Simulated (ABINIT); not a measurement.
TiOs, 2 atoms in the cell. The structure is cubic, space group Pm-3m (No. 221). The conventional cell has a = 3.080 Å, b = 3.080 Å, c = 3.080 Å, α = 90.00°, β = 90.00°, γ = 90.00°. Os (site symmetry m-3m) has 8 Ti at 2.67 Å as nearest neighbours. Ti (site symmetry m-3m) is surrounded by 8 Os at 2.67 Å. 

| Item | Value |
| --- | --- |
| Program | ABINIT 10.8.3 (patched build) |
| Task | positron lifetime |
| Functional | LDA |
| Potentials or basis | JTH PAW LDA v2.0 |
| Cutoff | 354 eV |
| k mesh | 6 × 6 × 6 |
| Occupations | gaussian, width 0.2 eV |
| Spin | no spin polarisation |
| Electron-positron correlation | Arponen-Pajanne fitted by Sterne and Kaiser, LDA |
| Fine-grid cutoff | 707.496 eV |

Potentials or basis: JTH PAW LDA v2.0.

The run is started by

```sh
$ abinit run.abi > log 2>&1
```

Hardware: 1 thread of AMD EPYC 7R43 64-Core Processor (Zen 3), on a shared host.

Task: How long does it take, and how much memory?

Result: Run time: 7 s on 1 thread of AMD EPYC 7R43 64-Core Processor (Zen 3) (shared host), peak memory 0.07 GiB. Counts: scf iterations 21, mpi ranks 1, k points 20, bands 14, plane waves 454.
